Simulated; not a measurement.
**TiS: squeezing one contact**

How do energy and force answer when the Ti1–S2 bond of TiS is squeezed or stretched? Methods of the runs shown: PAW. Its runs: shortest bond scaled by 1 (PAW); shortest bond scaled by 1.1 (PAW); shortest bond scaled by 0.88 (PAW); shortest bond scaled by 0.76 (PAW); shortest bond scaled by 0.64 (PAW and PAW (partial_waves polarizable)).

Method: DFT, LDA, PAW with the program's default frozen-core files, scalar-relativistic.

1 further run of the same task is left out (it didn't finish).

### Step 1. The starting structure

The structure is hexagonal, space group P-6m2 (No. 187). Conventional cell: a = 3.267 Å, b = 3.267 Å, c = 3.217 Å, α = 90.00°, β = 90.00°, γ = 120.00°. Ti (site symmetry -6m2) has 6 S at 2.48 Å as nearest neighbours. S (site symmetry -6m2) is surrounded by 6 Ti at 2.48 Å.

Structure file:

```
Ti S
1.0
     3.26717    0.00000    0.00000
    -1.63359    2.82945    0.00000
     0.00000    0.00000    3.21706
Ti S
1 1
Direct
  0.66667 0.33333 0.00000
  0.00000 0.00000 0.50000
```

Atoms are numbered in the order of the input: Ti1, S2.

### Step 2. Shortest bond scaled by 1, PAW

File input.yaml:

```yaml
crystal:
  lattice:
    - [3.2671707815, 0.0, 0.0]
    - [-1.6335853908, 2.8294528953, 0.0]
    - [0.0, 0.0, 3.21706211]
  atoms:
    - { symbol: Ti, position: [0.6666666667, 0.3333333333, 0.0] }
    - { symbol: S, position: [0.0, 0.0, 0.5] }
kpoints:
  mp_grid: { grid: [11, 11, 9] }
scf:
  occupations: { method: fermi_dirac, width: 0.05 }
hamiltonian:
  xc: lda
  pseudopotentials: { kind: paw }
output:
  forces: true
  stress: true
  eigenvalues: true
  efg: { contact_densities: true }
  populations: true
```

Launch:

```
$ dft run input.yaml --threads 1 --pin off --max-ram 2048MiB --backend cpu --events-out ev --progress --plain --runs-dir out
```

Output (excerpt; [...] marks lines left out):

```text
[...]
Pseudopotentials: kind: paw
Pseudopotential: Ti, paw, valence charge 12, recommended cutoff 420 eV (normal)
Pseudopotential: S, paw, valence charge 6, recommended cutoff 420 eV (normal)
Functional definition: SPW92
[...]
Crystal: 2 atoms, lattice volume = 29.740 Å³
Basis set: ecut = 420 eV, 611 PW (Γ)
Bands: 13, of which v1, the nominal top of the filled ones, is band 9 counted from 1 (8 counted from 0)
Symmetry: 12 space group operations
Space group: P-6m2 (ITA 187), of the structure as read, at distance tolerance 3.1e-5 Å
k-points: 80 of 1089 (time reversal used)
[...]
SCF iter   1: F=—  HF=-3323.201553 eV  |F-HF|=—  |Δ(HF+E_count)|=         —  Δρ=8.34e-3  dr2=1.32e-2  ethr=1.77e-3  ⟨swp⟩=5.0  Hψ=5706  notcnv=0
[...]
SCF iter   6: F=-3323.197169 eV  HF=-3323.197169 eV  |F-HF|=1.59e-10  |Δ(HF+E_count)|=   6.75e-9  Δρ=1.49e-6  dr2=4.24e-10  ethr=5.56e-10  ⟨swp⟩=5.0  Hψ=4418  notcnv=0
[...]
SCF converged after 6 iterations
Free energy (F): -3323.197169 eV
[...]
E sigma→0 (E₀):  -3323.195568 eV
Entropy (-TS):   -0.003200 eV (-1.600 meV/atom)
Fermi energy:    13.271231 eV
[...]
--- Forces (eV/Å), atoms counted from 1 ---
  atom   1  Ti    -0.00000000     0.00000000    -0.00000000
  atom   2  S     -0.00000000     0.00000000    -0.00000000
[...]
--- Stress (GPa, compression-positive) ---
       -8.723090       0.000000      -0.000000
        0.000000      -8.723090       0.000000
       -0.000000       0.000000     -10.173538
  P = ⅓ Tr σ = -9.2066 GPa (-92.066 kbar)
--- PAW observables at the nuclei: V_zz in 10²¹ V/m², potentials from the cell's mean, atoms counted from 1 ---
  atom   1  Ti V_zz =    +0.611830   η = 0.0000   by run symmetry: allowed
            electrostatic potential = -2531.009421 V   contact ρ = 56414.940172 e/Å³
  atom   2  S  V_zz =    +0.554092   η = 0.0000   by run symmetry: allowed
            electrostatic potential = -1638.249439 V   contact ρ = 19600.940884 e/Å³
--- Band table (eV; the first three rows and the last of 80) ---
  k-point 0: bands = ["-43.3593", "-19.9891", "-19.8109", "-19.8109", "-2.3704", "10.1639", "10.1639", "10.6054", "11.1450", "14.5422", "14.5422", "15.9010", "15.9010"]
[...]
--- Löwdin populations: 2 sites ---
  site symbol       q [e]
     0     Ti     11.6095
     1      S      6.2000
  spilling = 0.010586 (of n_electrons = 18.000000)
```

Run time: 1.8 s. Hardware: 1 thread of AMD EPYC 9R45 (Zen 5), shared host; peak memory 0.4 GiB.

Read from it: pressure -9.21 GPa; no gap; Vzz Ti1 0.61 (η = 0.00), S2 0.55 (η = 0.00) (10²¹ V/m²).

### Step 3. Shortest bond scaled by 1.1, PAW

input.yaml: that of step 2 with these lines changed.

```diff
@@ -6,4 +6,4 @@
   atoms:
-    - { symbol: Ti, position: [0.6666666667, 0.3333333333, 0.0] }
-    - { symbol: S, position: [0.0, 0.0, 0.5] }
+    - { symbol: Ti, position: [0.7, 0.35, 0.025] }
+    - { symbol: S, position: [-0.0333333333, -0.0166666667, 0.475] }
 kpoints:
```

Launch:

```
$ dft run input.yaml --threads 1 --pin off --max-ram 2048MiB --backend cpu --events-out ev --progress --plain --runs-dir out
```

Output (excerpt; [...] marks lines left out):

```text
[...]
[... 4 set-up lines as earlier in the session ...]
[...]
Crystal: 2 atoms, lattice volume = 29.740 Å³
Basis set: ecut = 420 eV, 611 PW (Γ)
Bands: 13, of which v1, the nominal top of the filled ones, is band 9 counted from 1 (8 counted from 0)
Symmetry: 2 space group operations
Space group: Cm (ITA 8), of the structure as read, at distance tolerance 3.1e-5 Å
k-points: 300 of 1089 (time reversal used)
[...]
SCF iter   1: F=—  HF=-3322.953832 eV  |F-HF|=—  |Δ(HF+E_count)|=         —  Δρ=8.17e-3  dr2=1.43e-2  ethr=1.77e-3  ⟨swp⟩=5.0  Hψ=21594  notcnv=0
[...]
SCF iter   6: F=-3322.948909 eV  HF=-3322.948909 eV  |F-HF|=7.82e-9  |Δ(HF+E_count)|=   1.65e-7  Δρ=9.29e-6  dr2=1.93e-8  ethr=5.56e-10  ⟨swp⟩=5.7  Hψ=18086  notcnv=0
[...]
--- Stress (GPa, compression-positive) ---
       -7.686782      -4.015576       3.986182
       -4.015576      -3.049994       2.301423
        3.986180       2.301422      -4.207017
  P = ⅓ Tr σ = -4.9813 GPa (-49.813 kbar)
--- PAW observables at the nuclei: V_zz in 10²¹ V/m², potentials from the cell's mean, atoms counted from 1 ---
  atom   1  Ti V_zz =    -2.084047   η = 0.9410   by run symmetry: allowed
            electrostatic potential = -2531.107075 V   contact ρ = 56415.167526 e/Å³
  atom   2  S  V_zz =    -1.309159   η = 0.7278   by run symmetry: allowed
            electrostatic potential = -1638.309243 V   contact ρ = 19601.110788 e/Å³
--- Band table (eV; the first three rows and the last of 300) ---
  k-point 0: bands = ["-43.3092", "-19.9429", "-19.7911", "-19.7652", "-2.3647", "9.9753", "10.0690", "10.1811", "11.7892", "14.2255", "14.8020", "15.5308", "15.9463"]
[...]
--- Löwdin populations: 2 sites ---
  site symbol       q [e]
     0     Ti     11.6257
     1      S      6.1794
  spilling = 0.010829 (of n_electrons = 18.000000)
```

It took 4.5 s on 1 thread of AMD EPYC 9R45 (Zen 5), shared host; peak memory 0.48 GiB.

This run gives: pressure -4.98 GPa; no gap; largest force 2.044 eV/Å; Vzz Ti1 -2.08 (η = 0.94), S2 -1.31 (η = 0.73) (10²¹ V/m²).

### Step 4. Shortest bond scaled by 0.88, PAW

input.yaml: that of step 3 with these lines changed.

```diff
@@ -6,4 +6,4 @@
   atoms:
-    - { symbol: Ti, position: [0.7, 0.35, 0.025] }
-    - { symbol: S, position: [-0.0333333333, -0.0166666667, 0.475] }
+    - { symbol: Ti, position: [0.6266666667, 0.3133333333, -0.03] }
+    - { symbol: S, position: [0.04, 0.02, 0.53] }
 kpoints:
```

Launch:

```
$ dft run input.yaml --threads 1 --pin off --max-ram 2048MiB --backend cpu --events-out ev --progress --plain --runs-dir out
```

Output (excerpt; [...] marks lines left out):

```text
[...]
[... 4 set-up lines as earlier in the session ...]
[...]
Crystal: 2 atoms, lattice volume = 29.740 Å³
Basis set: ecut = 420 eV, 611 PW (Γ)
Bands: 13, of which v1, the nominal top of the filled ones, is band 9 counted from 1 (8 counted from 0)
[... 2 set-up lines as earlier in the session ...]
k-points: 300 of 1089 (time reversal used)
[...]
SCF iter   1: F=—  HF=-3322.783412 eV  |F-HF|=—  |Δ(HF+E_count)|=         —  Δρ=8.28e-3  dr2=1.58e-2  ethr=1.77e-3  ⟨swp⟩=5.0  Hψ=21705  notcnv=0
[...]
SCF iter   6: F=-3322.778000 eV  HF=-3322.778000 eV  |F-HF|=9.14e-9  |Δ(HF+E_count)|=   7.91e-8  Δρ=9.45e-6  dr2=2.15e-8  ethr=5.56e-10  ⟨swp⟩=5.6  Hψ=17902  notcnv=0
[...]
--- Stress (GPa, compression-positive) ---
        0.143039       5.708189       9.253739
        5.708189      -6.448209       5.342649
        9.253735       5.342646      -0.090690
  P = ⅓ Tr σ = -2.1320 GPa (-21.320 kbar)
--- PAW observables at the nuclei: V_zz in 10²¹ V/m², potentials from the cell's mean, atoms counted from 1 ---
  atom   1  Ti V_zz =    -3.145849   η = 0.5460   by run symmetry: allowed
            electrostatic potential = -2531.171705 V   contact ρ = 56415.370987 e/Å³
  atom   2  S  V_zz =    -1.716101   η = 0.0449   by run symmetry: allowed
            electrostatic potential = -1638.344870 V   contact ρ = 19601.230722 e/Å³
--- Band table (eV; the first three rows and the last of 300) ---
  k-point 0: bands = ["-43.2769", "-19.9205", "-19.7634", "-19.7465", "-2.3550", "9.7429", "9.9355", "10.1685", "12.0046", "14.3164", "14.7698", "15.3552", "16.5786"]
[...]
--- Löwdin populations: 2 sites ---
  site symbol       q [e]
     0     Ti     11.6375
     1      S      6.1659
  spilling = 0.010923 (of n_electrons = 18.000000)
```

Run time: 4.5 s. Hardware: 1 thread of AMD EPYC 9R45 (Zen 5), shared host; peak memory 0.48 GiB.

Read from it: pressure -2.13 GPa; no gap; largest force 3.212 eV/Å; Vzz Ti1 -3.15 (η = 0.55), S2 -1.72 (η = 0.04) (10²¹ V/m²).

### Step 5. Shortest bond scaled by 0.76, PAW

input.yaml: that of step 4 with these lines changed.

```diff
@@ -6,4 +6,4 @@
   atoms:
-    - { symbol: Ti, position: [0.6266666667, 0.3133333333, -0.03] }
-    - { symbol: S, position: [0.04, 0.02, 0.53] }
+    - { symbol: Ti, position: [0.5866666667, 0.2933333333, -0.06] }
+    - { symbol: S, position: [0.08, 0.04, 0.56] }
 kpoints:
```

Launch:

```
$ dft run input.yaml --threads 1 --pin off --max-ram 2048MiB --backend cpu --events-out ev --progress --plain --runs-dir out
```

Output (excerpt; [...] marks lines left out):

```text
[...]
[... 4 set-up lines as earlier in the session ...]
[...]
Crystal: 2 atoms, lattice volume = 29.740 Å³
Basis set: ecut = 420 eV, 611 PW (Γ)
Bands: 13, of which v1, the nominal top of the filled ones, is band 9 counted from 1 (8 counted from 0)
[... 2 set-up lines as earlier in the session ...]
k-points: 300 of 1089 (time reversal used)
[...]
SCF iter   1: F=—  HF=-3320.831024 eV  |F-HF|=—  |Δ(HF+E_count)|=         —  Δρ=9.40e-3  dr2=1.98e-2  ethr=1.77e-3  ⟨swp⟩=5.0  Hψ=23656  notcnv=0
[...]
SCF iter   6: F=-3320.824405 eV  HF=-3320.824405 eV  |F-HF|=1.03e-8  |Δ(HF+E_count)|=   7.80e-8  Δρ=9.70e-6  dr2=2.00e-8  ethr=5.56e-10  ⟨swp⟩=5.9  Hψ=17571  notcnv=0
[...]
--- Stress (GPa, compression-positive) ---
       32.783135      23.432432      43.430095
       23.432432       5.725692      25.074377
       43.430114      25.074388      35.451941
  P = ⅓ Tr σ = 24.6536 GPa (246.536 kbar)
--- PAW observables at the nuclei: V_zz in 10²¹ V/m², potentials from the cell's mean, atoms counted from 1 ---
  atom   1  Ti V_zz =    -7.280571   η = 0.3507   by run symmetry: allowed
            electrostatic potential = -2531.699571 V   contact ρ = 56416.941560 e/Å³
  atom   2  S  V_zz =    -5.346348   η = 0.0552   by run symmetry: allowed
            electrostatic potential = -1638.603141 V   contact ρ = 19602.974311 e/Å³
--- Band table (eV; the first three rows and the last of 300) ---
  k-point 0: bands = ["-43.0560", "-19.9387", "-19.5781", "-19.5122", "-2.2533", "8.5523", "9.4439", "9.7771", "13.0678", "14.3260", "14.8249", "15.6309", "17.2119"]
[...]
--- Löwdin populations: 2 sites ---
  site symbol       q [e]
     0     Ti     11.7458
     1      S      6.0390
  spilling = 0.011956 (of n_electrons = 18.000000)
```

Run time: 4.6 s. Hardware: 1 thread of AMD EPYC 9R45 (Zen 5), shared host; peak memory 0.48 GiB.

This run gives: pressure 24.65 GPa; no gap; largest force 11.241 eV/Å; Vzz Ti1 -7.28 (η = 0.35), S2 -5.35 (η = 0.06) (10²¹ V/m²).

### Step 6. Shortest bond scaled by 0.64, PAW

input.yaml: that of step 5 with these lines changed.

```diff
@@ -6,4 +6,4 @@
   atoms:
-    - { symbol: Ti, position: [0.5866666667, 0.2933333333, -0.06] }
-    - { symbol: S, position: [0.08, 0.04, 0.56] }
+    - { symbol: Ti, position: [0.5466666667, 0.2733333333, -0.09] }
+    - { symbol: S, position: [0.12, 0.06, 0.59] }
 kpoints:
```

Launch:

```
$ dft run input.yaml --threads 1 --pin off --max-ram 2048MiB --backend cpu --events-out ev --progress --plain --runs-dir out
```

Output (excerpt; [...] marks lines left out):

```text
[...]
[... 4 set-up lines as earlier in the session ...]
[...]
Crystal: 2 atoms, lattice volume = 29.740 Å³
Basis set: ecut = 420 eV, 611 PW (Γ)
Bands: 13, of which v1, the nominal top of the filled ones, is band 9 counted from 1 (8 counted from 0)
[... 2 set-up lines as earlier in the session ...]
k-points: 300 of 1089 (time reversal used)
[...]
SCF iter   1: F=—  HF=-3314.834494 eV  |F-HF|=—  |Δ(HF+E_count)|=         —  Δρ=2.09e-2  dr2=7.07e-2  ethr=1.77e-3  ⟨swp⟩=5.2  Hψ=23104  notcnv=0
[...]
SCF iter   6: F=-3314.811880 eV  HF=-3314.811880 eV  |F-HF|=4.75e-8  |Δ(HF+E_count)|=   1.33e-7  Δρ=1.66e-5  dr2=6.92e-8  ethr=5.56e-10  ⟨swp⟩=6.0  Hψ=19001  notcnv=0
[...]
--- Stress (GPa, compression-positive) ---
      109.087616      67.333599     116.369156
       67.333599      31.337473      67.185764
      116.369209      67.185794     112.217125
  P = ⅓ Tr σ = 84.2141 GPa (842.141 kbar)
--- PAW observables at the nuclei: V_zz in 10²¹ V/m², potentials from the cell's mean, atoms counted from 1 ---
  atom   1  Ti V_zz =    -6.167961   η = 0.2009   by run symmetry: allowed
            electrostatic potential = -2532.509959 V   contact ρ = 56418.003982 e/Å³
  atom   2  S  V_zz =    -4.750989   η = 0.3532   by run symmetry: allowed
            electrostatic potential = -1638.814191 V   contact ρ = 19608.198873 e/Å³
--- Band table (eV; the first three rows and the last of 300) ---
  k-point 0: bands = ["-43.0174", "-20.7241", "-19.2929", "-19.2013", "-1.9038", "7.0196", "8.4354", "9.9149", "13.3417", "14.6327", "14.9080", "16.3621", "17.7800"]
[...]
--- Löwdin populations: 2 sites ---
  site symbol       q [e]
     0     Ti     12.0108
     1      S      5.7489
  spilling = 0.013349 (of n_electrons = 18.000000)
```

Wall time 4.6 s (1 thread of AMD EPYC 9R45 (Zen 5), shared host); peak memory 0.48 GiB.

This run gives: pressure 84.21 GPa; no gap; largest force 32.573 eV/Å; Vzz Ti1 -6.17 (η = 0.20), S2 -4.75 (η = 0.35) (10²¹ V/m²).

### Step 7. Shortest bond scaled by 0.64, PAW (partial_waves polarizable)

input.yaml: that of step 6 with these lines changed.

```diff
@@ -14,3 +14,3 @@
   xc: lda
-  pseudopotentials: { kind: paw }
+  pseudopotentials: { kind: paw, partial_waves: polarizable }
 output:
@@ -19,3 +19,5 @@
   eigenvalues: true
-  efg: { contact_densities: true }
-  populations: true
+  write_density: true
+  write_potential: true
+  elf: true
+  volumetric_format: npy
```

Launch:

```
$ dft run input.yaml --threads 1 --pin off --max-ram 2048MiB --backend cpu --events-out ev --progress --plain --runs-dir out
```

Output (excerpt; [...] marks lines left out):

```text
[...]
[... 4 set-up lines as earlier in the session ...]
[...]
Crystal: 2 atoms, lattice volume = 29.740 Å³
Basis set: ecut = 420 eV, 611 PW (Γ)
Bands: 13, of which v1, the nominal top of the filled ones, is band 9 counted from 1 (8 counted from 0)
[... 2 set-up lines as earlier in the session ...]
k-points: 300 of 1089 (time reversal used)
[...]
Partial waves of S: polarizable
Partial waves of Ti: polarizable
SCF iter   1: F=—  HF=-3314.836965 eV  |F-HF|=—  |Δ(HF+E_count)|=         —  Δρ=2.10e-2  dr2=7.05e-2  ethr=1.77e-3  ⟨swp⟩=5.2  Hψ=23104  notcnv=0
[...]
SCF iter   6: F=-3314.814324 eV  HF=-3314.814324 eV  |F-HF|=4.73e-8  |Δ(HF+E_count)|=   1.00e-7  Δρ=1.62e-5  dr2=6.72e-8  ethr=5.56e-10  ⟨swp⟩=10.0  Hψ=28542  notcnv=0
[...]
SCF converged after 6 iterations
Free energy (F): -3314.814324 eV
[...]
E sigma→0 (E₀):  -3314.808344 eV
Entropy (-TS):   -0.011960 eV (-5.980 meV/atom)
Fermi energy:    13.185461 eV
[...]
--- Forces (eV/Å), atoms counted from 1 ---
  atom   1  Ti    21.51264122    12.42032920    21.03623958
  atom   2  S    -21.51261720   -12.42031533   -21.03612842
[...]
--- Stress (GPa, compression-positive) ---
      109.010712      67.288676     116.292924
       67.288676      31.312442      67.141751
      116.292984      67.141786     112.144019
  P = ⅓ Tr σ = 84.1557 GPa (841.557 kbar)
--- Band table (eV; the first three rows and the last of 300) ---
  k-point 0: bands = ["-43.0154", "-20.7233", "-19.2920", "-19.2007", "-1.9034", "7.0200", "8.4356", "9.9137", "13.3418", "14.6328", "14.9074", "16.3623", "17.7800"]
[...]
```

Wall time 4.4 s (1 thread of AMD EPYC 9R45 (Zen 5), shared host); peak memory 0.48 GiB.

This run gives: pressure 84.16 GPa; no gap; largest force 32.551 eV/Å.

The fields are shown in the conventional cell of this run's space group, carried over from its grid by interpolation.

Density in a lattice plane of the grid's cell (edges 5.66 and 3.22 Å, at 0.000 of the third edge), which holds Ti and S.

Ten even steps from ' ' (0.06 e/Å³) to '@' (10.08 e/Å³):
```
      ..--##@@@@%%==..                          
  ......--**%%%%**--                            
........::--====--..                            
      ..........                                
      ......                                  ..
      ....                                      
  ......                                        
                                                
                                                
              ..                                
          ::--==--..                            
        ::++%%%%**--                            
```
Columns run along the first of these edges and rows up along the second, over one cell in 24 and 12 even steps from the bottom left corner. Atoms in the plane (fractional): Ti at (0.27, 0.91), S at (0.06, 0.59).

ELF in the same plane.

Values, 6 rows by 12 columns:
```
0.80 0.66 0.51 0.25 0.53 0.34 0.12 0.26 0.29 0.27 0.31 0.63
0.42 0.22 0.67 0.35 0.33 0.09 0.12 0.14 0.14 0.17 0.47 0.80
0.56 0.25 0.83 0.63 0.18 0.13 0.10 0.07 0.06 0.09 0.48 0.83
0.84 0.83 0.73 0.35 0.15 0.12 0.09 0.06 0.05 0.08 0.28 0.69
0.41 0.32 0.17 0.32 0.41 0.22 0.14 0.18 0.21 0.22 0.19 0.27
0.37 0.16 0.56 0.34 0.61 0.54 0.16 0.33 0.42 0.38 0.24 0.25
```
Columns run along the first of these edges and rows up along the second, over one cell in 12 and 6 even steps from the bottom left corner. Atoms in the plane (fractional): Ti at (0.27, 0.91), S at (0.06, 0.59).

Both are smooth fields of the valence electrons: close to the nuclei they are not physical.

Outside the cores ELF peaks at 0.87 beside S, off the lines to its neighbours, 0.8 Å from S.

### Step 8. Side by side

Force along the bond: half the difference of the two atoms' forces, positive where it pushes them apart.

```
                         method  length (Å)  F from the given length (eV/cell)  force along the bond (eV/Å)  pressure (GPa)  largest force (eV/Å)
                            PAW       1.587                              8.385                       32.572           84.21                32.573
                            PAW       1.884                              2.373                       11.235           24.65                11.241
                            PAW       2.182                              0.419                        3.191           -2.13                 3.212
                            PAW       2.479                              0.000                        0.000           -9.21                 0.000
                            PAW       2.727                              0.248                       -2.043           -4.98                 2.044
PAW (partial_waves polarizable)       1.587                                  –                       32.551           84.16                32.551
```

### Step 9. Summary of results

| quantity | value |
| --- | --- |
| force along the bond, positive apart, at 1.587 Å (PAW) | 32.57 eV/Å |
| force along the bond, positive apart, at 1.587 Å (PAW (partial_waves polarizable)) | 32.55 eV/Å |
| length at zero force (straight line) | 2.48 Å |

In words: At 1.59 Å the force along the bond is 32.57 eV/Å by PAW, and the energy stands 8.39 eV over the given length. A straight line between 2.18 and 2.48 Å puts zero force near 2.48 Å, a rough figure over so wide a step. There symmetry makes it vanish whatever the lattice constant, so this is no computed equilibrium length. With two atoms in the cell whole sublattices move, so the other contacts between the two sublattices change too; at scales over 1 some of them become the shortest.
